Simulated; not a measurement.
Input and command of a plane-wave DFT calculation:

```yaml
crystal:
  lattice:
    - [2.2395398826, 1.2929989541, 7.3173176461]
    - [-2.2395398826, 1.2929989541, 7.3173176461]
    - [0.0, -2.5859979082, 7.3173176461]
  atoms:
    - { symbol: Al, position: [0.0004629966, 0.0004629966, 0.0004629966] }
    - { symbol: In, position: [0.4993167811, 0.4993167811, 0.4993167811] }
    - { symbol: Sb, position: [0.8793241046, 0.8793241046, 0.8793241046] }
    - { symbol: Sb, position: [0.3708961177, 0.3708961177, 0.3708961177] }
basis:
  ecutwfc: 420
kpoints:
  mp_grid: { grid: [12, 12, 12] }
hamiltonian:
  xc: lda
scf:
  occupations: { method: fixed }
output:
  forces: true
  stress: true
  eigenvalues: true
relax:
  adjacent_minimum: "off"
  f_tol: 0.001
  max_steps: 60
  cell: { stress_tol: 0.01 }
```

```bash
dft run input.yaml --threads 2 --pin off --max-ram 7168MiB --backend cpu --events-out ev --progress --plain --runs-dir out
```

Processor: Intel(R) Xeon(R) Processor @ 2.50GHz (Skylake/Cascade Lake), 2 threads, on a host shared with other jobs.

Question: How long does it run, and how much memory does it take?

Answer: About 6.5 min on 2 threads of Intel(R) Xeon(R) Processor @ 2.50GHz (Skylake/Cascade Lake), with other jobs on the host, peak memory 0.81 GiB. It solves 28 bands at 189 k points (the mesh reduced by the symmetry that the task leaves, which can be less than the crystal's) with about 2437 plane waves (on the last cell), in 33 SCF iterations over 6 ionic steps.
